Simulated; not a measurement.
Ag$_{2}$F

```yaml
crystal:
  lattice:
    - [2.97735, 0.00000, 0.00000]
    - [-1.48868, 2.57846, 0.00000]
    - [0.00000, 0.00000, 5.68800]
  atoms:
    - { symbol: Ag, position: [0.66667, 0.33333, 0.30490] }
    - { symbol: Ag, position: [0.33333, 0.66667, 0.69510] }
    - { symbol: F, position: [0.00000, 0.00000, 0.00000] }
```

Atom numbers follow the list: Ag1, Ag2, F3.

The cell comes from COD entry 1509798, which wasn't checked; take it as a given geometry.

Levels of theory: DFT, PBE, all-electron LAPW, scalar-relativistic; DFT, PBE, PAW with the program's default frozen-core files, scalar-relativistic.

For LAPW: a Γ-centred 12×12×6 k mesh, Fermi–Dirac smearing of 0.03 eV, basis error target 0.5 meV/atom, no spin polarisation. PAW takes a cutoff of 420 eV at this cell. The runs share mesh, smearing and spin set-up. Values come from LAPW unless marked.

```json
{"Pressure at this cell": "6.20 GPa", "Band gap": "none: with an odd electron count and no spin polarisation the bands can't all be full, a metal in this set-up (spin order or a larger cell could open a gap)", "Stress xx, yy, zz (compression positive)": "5.56, 5.56, 7.48 GPa", "Largest force": "0.258 eV/Å on Ag1", "Density of states at the Fermi level (0.2 eV bin)": "0.36 states/eV per cell", "Löwdin charges (with 0.20 e of the cell spilling out of the atomic basis, so their sizes and signs hang on that basis)": "Ag1 0.43, F3 -0.66 e", "Bader charges (from the PAW run)": "Ag1 +0.36, F3 -0.71 e", "Volume per atom": "14.56 Å³"}
```

Time and hardware: of two timed runs behind this (inputs of 3 atoms), the shorter took 21 s of wall time and the longer 1.7 min, on one thread (processor not recorded). Launch command: `dft run input.yaml --threads 1 --pin off --max-ram 3072MiB --backend cpu --events-out ev --progress --plain --runs-dir out`. The program was a development build.
